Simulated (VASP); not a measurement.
YSb:

```
Sb Y
1.0
     0.00000    3.09500    3.09500
     3.09500    0.00000    3.09500
     3.09500    3.09500    0.00000
Sb Y
1 1
Direct
  0.00000 0.00000 0.00000
  0.50000 0.50000 0.50000
```

- Program: VASP 6.6.1
- Task: relaxation of cell and atoms
- Functional: RPBE
- Dispersion: D4
- Potentials or basis: VASP PAW PBE potentials, release 64 (Sb, Y_sv)
- Cutoff: 600 eV
- k mesh: 8 × 8 × 8
- Occupations: fermi-dirac, width 0.05 eV
- Spin: no spin polarisation

At the start: pressure -1.8 GPa; volume 29.65 Å³/atom.

Question: How do energy, volume and symmetry change on relaxing?

Answer: Over 3 steps the energy falls by 5.1 meV/atom and the volume is 28.77 Å³/atom (-3.0 %); space group Fm-3m (No. 225, to 0.05 Å).

The path:
```
step  energy change (eV)  largest force (eV/Å)  pressure (GPa)  volume (Å³)
   1              0.0000                0.0000           -1.80        59.29
   2             -0.0061                0.0000            1.24        56.48
   3             -0.0101                0.0000            0.01        57.54
```

Final structure:
```yaml
crystal:
  lattice:
    - [0.00000, 3.06421, 3.06421]
    - [3.06421, 0.00000, 3.06421]
    - [3.06421, 3.06421, 0.00000]
  atoms:
    - { symbol: Sb, position: [0.00000, 0.00000, 0.00000] }
    - { symbol: Y, position: [0.50000, 0.50000, 0.50000] }
```

Caveat: the PAW data sets were made with another functional, which shifts forces and pressure a little; pairwise dispersion overbinds metals, which lowers pressure and volume.

Cost: the RPBE+D4 cell relaxation behind this (2 atoms in its input) needed 3.5 min (wall time) on one MPI rank of Intel Xeon Platinum 8488C (Sapphire Rapids). Command: `mpirun -np 1 vasp_std > vasp.out`. The host was shared with other jobs, which can slow a run.
